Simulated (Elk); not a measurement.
# TlBr (Pm-3m) in Elk: notebook

The runs below take TlBr through band structure, with TB-mBJ.

All numbers are computed with Elk 11.2.3 (patched build); they aren't measurements. Logs are shortened: lines on timing, memory, paths and dates and some standing lists are left out, and cuts for length are marked.

### Step 1. The crystal as given

It takes space group Pm-3m (No. 221, cubic). Conventional cell: a = 3.980 Å, b = 3.980 Å, c = 3.980 Å, α = 90.00°, β = 90.00°, γ = 90.00°. Around Tl (site symmetry m-3m) lie 8 Br at 3.45 Å. Around Br (site symmetry m-3m) lie 8 Tl at 3.45 Å.

### Step 2. Band structure, TB-mBJ

elk.in reads:

```
tasks
  0
  21

xctype
  100 208 12

rgkmax
  8.0

gmaxvr
  14.0

lmaxapw
  9

lmaxo
  8

nrmtscf
  1.5

nempty
  8

epsengy
  1e-05

maxscl
  80

stype
  3

swidth
  0.001837466

metagga
  .true.

plot1d
  6 80
  0.0 0.0 0.0
  0.0 0.5 0.0
  0.5 0.5 0.0
  0.0 0.0 0.0
  0.5 0.5 0.5
  0.0 0.5 0.0

sppath
  './'

avec
  7.52110997601 0.00000000000 0.00000000000
  0.00000000000 7.52110997601 0.00000000000
  0.00000000000 0.00000000000 7.52110997601

atoms
  2
  'Tl.in'
  1
  0.0000000000 0.0000000000 0.0000000000   0.000 0.000 0.000
  'Br.in'
  1
  0.5000000000 0.5000000000 0.5000000000   0.000 0.000 0.000

ngridk
  7 7 7
```

Tl.in reads:

```
 'Tl'                                       : spsymb
 'thallium'                                 : spname
  -81.0000                                  : spzn
   372567.9643                              : spmass
  0.222222E-06    2.8000    52.0168    700    : rminsp, rmt, rmaxsp, nrmt
  23                                        : nstsp
   1   0   1   2.00000  T                   : nsp, lsp, ksp, occsp, spcore
   2   0   1   2.00000  T
   2   1   1   2.00000  T
   2   1   2   4.00000  T
   3   0   1   2.00000  T
   3   1   1   2.00000  T
   3   1   2   4.00000  T
   3   2   2   4.00000  T
   3   2   3   6.00000  T
   4   0   1   2.00000  T
   4   1   1   2.00000  T
   4   1   2   4.00000  T
   4   2   2   4.00000  T
   4   2   3   6.00000  T
   4   3   3   6.00000  T
   4   3   4   8.00000  T
   5   0   1   2.00000  T
   5   1   1   2.00000  F
   5   1   2   4.00000  F
   5   2   2   4.00000  F
   5   2   3   6.00000  F
   6   0   1   2.00000  F
   6   1   1   1.00000  F
   1                                        : apword
    0.1500   0  F                           : apwe0, apwdm, apwve
   0                                        : nlx
   5                                        : nlorb
   0   2                                    : lorbl, lorbord
    0.1500   0  F                           : lorbe0, lorbdm, lorbve
    0.1500   1  F
   1   2                                    : lorbl, lorbord
    0.1500   0  F                           : lorbe0, lorbdm, lorbve
    0.1500   1  F
   2   2                                    : lorbl, lorbord
    0.1500   0  F                           : lorbe0, lorbdm, lorbve
    0.1500   1  F
   1   2                                    : lorbl, lorbord
    0.1500   0  F                           : lorbe0, lorbdm, lorbve
   -2.5798   0  T
   2   2                                    : lorbl, lorbord
    0.1500   0  F                           : lorbe0, lorbdm, lorbve
   -0.5217   0  T
```

Br.in reads:

```
 'Br'                                       : spsymb
 'bromine'                                  : spname
  -35.0000                                  : spzn
   145656.0816                              : spmass
  0.338062E-06    2.4000    34.9262    500    : rminsp, rmt, rmaxsp, nrmt
  12                                        : nstsp
   1   0   1   2.00000  T                   : nsp, lsp, ksp, occsp, spcore
   2   0   1   2.00000  T
   2   1   1   2.00000  T
   2   1   2   4.00000  T
   3   0   1   2.00000  T
   3   1   1   2.00000  T
   3   1   2   4.00000  T
   3   2   2   4.00000  F
   3   2   3   6.00000  F
   4   0   1   2.00000  F
   4   1   1   2.00000  F
   4   1   2   3.00000  F
   1                                        : apword
    0.1500   0  F                           : apwe0, apwdm, apwve
   0                                        : nlx
   5                                        : nlorb
   0   2                                    : lorbl, lorbord
    0.1500   0  F                           : lorbe0, lorbdm, lorbve
    0.1500   1  F
   1   2                                    : lorbl, lorbord
    0.1500   0  F                           : lorbe0, lorbdm, lorbve
    0.1500   1  F
   2   2                                    : lorbl, lorbord
    0.1500   0  F                           : lorbe0, lorbdm, lorbve
    0.1500   1  F
   2   2                                    : lorbl, lorbord
    0.1500   0  F                           : lorbe0, lorbdm, lorbve
   -2.4430   0  T
   0   2                                    : lorbl, lorbord
    0.1500   0  F                           : lorbe0, lorbdm, lorbve
   -0.7453   0  T
```

Potentials or basis: APW+lo.

Started as:

```console
OMP_NUM_THREADS=4 elk
```

INFO.OUT:

```text
┌─────────────────────────┐
│ Elk code version 11.2.3 │
└─────────────────────────┘

All units are atomic (Hartree, Bohr, etc.)

┌─────────────────────────────────────────────────┐
│ Ground-state run starting from atomic densities │
└─────────────────────────────────────────────────┘

Lattice vectors :
   7.521109976       0.000000000       0.000000000
   0.000000000       7.521109976       0.000000000
   0.000000000       0.000000000       7.521109976

Reciprocal lattice vectors :
  0.8354066524       0.000000000       0.000000000
   0.000000000      0.8354066524       0.000000000
   0.000000000       0.000000000      0.8354066524

Unit cell volume      :    425.4473446
Brillouin zone volume :   0.5830338739

Muffin-tin inner radius fraction :   0.1000000000E-01

Nuclei treated as point charges

Species : 1 (Tl)
 parameters loaded from : Tl.in
 name : thallium
 nuclear charge    :   -81.00000000
 electronic charge :    81.00000000
 atomic mass :    372567.9643
 muffin-tin radius :    2.800000000
 number of radial points in muffin-tin :   2097
 inner part over the whole radius :   0.9973781724E-02
 number on inner part of muffin-tin    :   1389
 approximate nuclear radius :   0.1043008296E-03
 number of mesh points to nuclear radius :    530
 atomic positions (lattice), magnetic fields (Cartesian) :
  1 :   0.00000000  0.00000000  0.00000000    0.00000000  0.00000000  0.00000000

Species : 2 (Br)
 parameters loaded from : Br.in
 name : bromine
 nuclear charge    :   -35.00000000
 electronic charge :    35.00000000
 atomic mass :    145656.0816
 muffin-tin radius :    2.400000000
 number of radial points in muffin-tin :   1497
 inner part over the whole radius :   0.9983131098E-02
 number on inner part of muffin-tin    :    986
 approximate nuclear radius :   0.7858070945E-04
 number of mesh points to nuclear radius :    352
 atomic positions (lattice), magnetic fields (Cartesian) :
  1 :   0.50000000  0.50000000  0.50000000    0.00000000  0.00000000  0.00000000

Total number of atoms per unit cell :    2
Total muffin-tin volume :    149.8581584
 ratio of muffin-tin to unit cell volume :   0.3522366758

Spin treatment :
 spin-unpolarised

Number of Bravais lattice symmetries :   48
Number of crystal symmetries         :   48
Crystal has inversion symmetry
Real symmetric eigensolver will be used

k-point grid :      7     7     7
k-point offset :    0.000000000       0.000000000       0.000000000
k-point set is reduced with full crystal symmetry group
Total number of k-points :       20

Muffin-tin radius times maximum |G+k| :    8.000000000
 using average radius
Maximum |G+k| for APW functions       :    3.076923077
Maximum (1/2)|G+k|²                   :    4.733727811
Maximum |G| for potential and density :    16.00000000
Constant for pseudocharge density :   11
 order of it for each species :   18  18
 order of it for pair densities of each species (exact exchange by exxq0 0: 20) :   15  11
Radial integration step length :    1

G-vector grid sizes :     40    40    40
Number of G-vectors :    29423

Maximum angular momentum used for
 APW functions            :    9
 outer part of muffin-tin :    8
 inner part of muffin-tin :    2

Total nuclear charge    :   -116.0000000
Total core charge       :    80.00000000
Total valence charge    :    36.00000000
Total excess charge     :    0.000000000
Total electronic charge :    116.0000000

Effective Wigner radius, rₛ :   0.9566793643

Number of empty states         :     16
Total number of valence states :     35
Total number of core states    :     80

Third-order local-orbitals added for an l without core states : T
Total number of local-orbitals :     37

Using Libxc version 7.0.0
Exchange-correlation functional :    100   208    12
 mgga_x_tb09; lda_c_pw
 gradient requirement :    6
 meta-GGA
 potential-only functional

Smearing type :    3
[... 16 lines left out ...]

Energies :
 Fermi                       :    -0.54486778176592
 sum of occupied eigenvalues :     -14575.876147747
 electron kinetic            :      26816.265562611
 core electron kinetic       :      26227.554463627
 Coulomb                     :     -49217.803766113
 Coulomb potential           :     -39807.212164213
 nuclear-nuclear             :     -1770.8938713981
 electron-nuclear            :     -55113.834284045
 Madelung                    :     -29314.197684007
 xc potential                :     -1584.9295461453
 exchange                    :      0.0000000000000
 correlation                 :      0.0000000000000
 electron entropic           :    -0.43096074831813E-11
 total energy                :     -22401.538203502

Density of states at Fermi energy :   0.5446974531E-07
 (states/Hartree/unit cell)

Estimated indirect band gap :   0.2485922220
 from k-point 4 to k-point 4
Estimated direct band gap   :   0.2485922220
 at k-point 4

Charges :
 core                        :    80.00000000
 valence                     :    36.00000000
 interstitial                :   0.9359463461
 muffin-tins (core leakage)
  species : 1 (Tl)
   atom 1                    :    79.81406727     (  0.6955126388E-05)
  species : 2 (Br)
   atom 1                    :    35.24998638     (  0.4833102615E-05)
 total in muffin-tins        :    115.0640537
 total calculated charge     :    116.0000063
 total charge                :    116.0000000
 error                       :   0.6341552208E-05

Tran-Blaha '09 constant c :    1.505068795

┌─────────────────┐
│ Loop number : 2 │
└─────────────────┘

Energies :
 Fermi                       :    -0.53961730785981
 sum of occupied eigenvalues :     -14567.737530453
 electron kinetic            :      26545.847798608
 core electron kinetic       :      25987.109485558
 Coulomb                     :     -49209.034572386
 Coulomb potential           :     -39805.158606753
 nuclear-nuclear             :     -1770.8938713981
 electron-nuclear            :     -55098.217572112
 Madelung                    :     -29306.455269010
 xc potential                :     -1308.4267223091
 exchange                    :      0.0000000000000
 correlation                 :      0.0000000000000
 electron entropic           :    -0.42968563470064E-11
 total energy                :     -22663.186773778

Density of states at Fermi energy :   0.5446387509E-07
 (states/Hartree/unit cell)

Estimated indirect band gap :   0.2506987929
 from k-point 4 to k-point 4
Estimated direct band gap   :   0.2506987929
 at k-point 4

Charges :
 core                        :    80.00000000
 valence                     :    36.00000000
 interstitial                :   0.9596126202
 muffin-tins (core leakage)
  species : 1 (Tl)
   atom 1                    :    79.80918852     (  0.7158648565E-05)
  species : 2 (Br)
   atom 1                    :    35.23119886     (  0.4955735037E-05)
 total in muffin-tins        :    115.0403874
 total calculated charge     :    116.0000064
 total charge                :    116.0000000
 error                       :   0.6380141485E-05

Tran-Blaha '09 constant c :    1.501693973

RMS change in Kohn-Sham potential (target) :    2410.849557     (   1000000.000    )
Absolute change in total energy (target)   :    261.6485703     (  0.1000000000E-05)

[... 50 loops left out; their totals and residuals stand in TOTENERGY.OUT and RMSDVS.OUT ...]

┌──────────────────┐
│ Loop number : 53 │
└──────────────────┘

Energies :
 Fermi                       :     0.14087574573691
 sum of occupied eigenvalues :     -14066.147738681
 electron kinetic            :      26209.481650347
 core electron kinetic       :      25747.764985329
 Coulomb                     :     -48630.035737074
 Coulomb potential           :     -39630.009608704
 nuclear-nuclear             :     -1770.8938713981
 electron-nuclear            :     -54114.095516766
 Madelung                    :     -28815.030932722
 xc potential                :     -645.61978032373
 exchange                    :      0.0000000000000
 correlation                 :      0.0000000000000
 electron entropic           :    -0.38735197869572E-11
 total energy                :     -22420.554086727

Density of states at Fermi energy :   0.5446385112E-07
 (states/Hartree/unit cell)

Estimated indirect band gap :   0.1145102072
 from k-point 4 to k-point 4
Estimated direct band gap   :   0.1145102072
 at k-point 4

Charges :
 core                        :    80.00000000
 valence                     :    36.00000000
 interstitial                :    3.018140351
 muffin-tins (core leakage)
  species : 1 (Tl)
   atom 1                    :    79.39111119     (  0.3699215292E-04)
  species : 2 (Br)
   atom 1                    :    33.59074846     (  0.2111239918E-04)
 total in muffin-tins        :    112.9818596
 total calculated charge     :    115.9999821
 total charge                :    116.0000000
 error                       :   0.1791284137E-04

Tran-Blaha '09 constant c :    1.276645316

RMS change in Kohn-Sham potential (target) :   0.1260395525E-01 (   1000000.000    )
Absolute change in total energy (target)   :   0.5462461559E-06 (  0.1000000000E-05)

Convergence targets achieved

┌──────────────────┐
│ Loop number : 54 │
└──────────────────┘

Energies :
 Fermi                       :     0.14087574346414
 sum of occupied eigenvalues :     -14066.147740455
 electron kinetic            :      26209.481653295
 core electron kinetic       :      25747.764988242
 Coulomb                     :     -48630.035740526
 Coulomb potential           :     -39630.009611956
 nuclear-nuclear             :     -1770.8938713981
 electron-nuclear            :     -54114.095520405
 Madelung                    :     -28815.030934548
 xc potential                :     -645.61978179396
 exchange                    :      0.0000000000000
 correlation                 :      0.0000000000000
 electron entropic           :    -0.38735197869572E-11
 total energy                :     -22420.554087232

Density of states at Fermi energy :   0.5446385128E-07
 (states/Hartree/unit cell)

Estimated indirect band gap :   0.1145102077
 from k-point 4 to k-point 4
Estimated direct band gap   :   0.1145102077
 at k-point 4

Charges :
 core                        :    80.00000000
 valence                     :    36.00000000
 interstitial                :    3.018140349
 muffin-tins (core leakage)
  species : 1 (Tl)
   atom 1                    :    79.39111120     (  0.3699215309E-04)
  species : 2 (Br)
   atom 1                    :    33.59074845     (  0.2111239803E-04)
 total in muffin-tins        :    112.9818597
 total calculated charge     :    115.9999821
 total charge                :    116.0000000
 error                       :   0.1791284099E-04

Tran-Blaha '09 constant c :    1.276645315

┌──────────────────────────────┐
│ Self-consistent loop stopped │
└──────────────────────────────┘

Wrote STATE.OUT
```

Run time: 3.3 min. Hardware: 4 threads of Arm Neoverse V1, shared host; peak memory 0.34 GiB.

Results:

```yaml
Band_gap_on_the_k_mesh: 3.12 eV, direct
Band_gap_along_the_path: 2.76 eV, direct
```

Levels at the corners of the path, in eV from the valence-band top:
```tsv
point	band 14	band 15	band 16	band 17	band 18	band 19	band 20	band 21	band 22	band 23
Γ	-10.36	-3.91	-1.55	-1.55	-1.55	7.50	7.50	7.95	7.95	7.95
X	-10.35	-5.10	-1.14	-1.14	0.00	2.76	6.39	6.39	8.39	11.33
M	-10.32	-3.08	-2.96	-2.96	-1.06	5.56	5.56	8.15	8.23	10.67
Γ	-10.36	-3.91	-1.55	-1.55	-1.55	7.50	7.50	7.95	7.95	7.95
R	-10.31	-2.16	-2.16	-2.16	-2.11	2.93	2.93	2.93	13.63	13.63
X	-10.35	-5.10	-1.14	-1.14	0.00	2.76	6.39	6.39	8.39	11.33
```

Caveat: this is a model potential without an energy functional, so only levels have meaning; spin-orbit coupling is left out, which as a rule narrows the gap of such compounds by several tenths of an eV; the mesh misses the band edges, which the band path finds closer together.

(Part 1 of 2 ends here.)
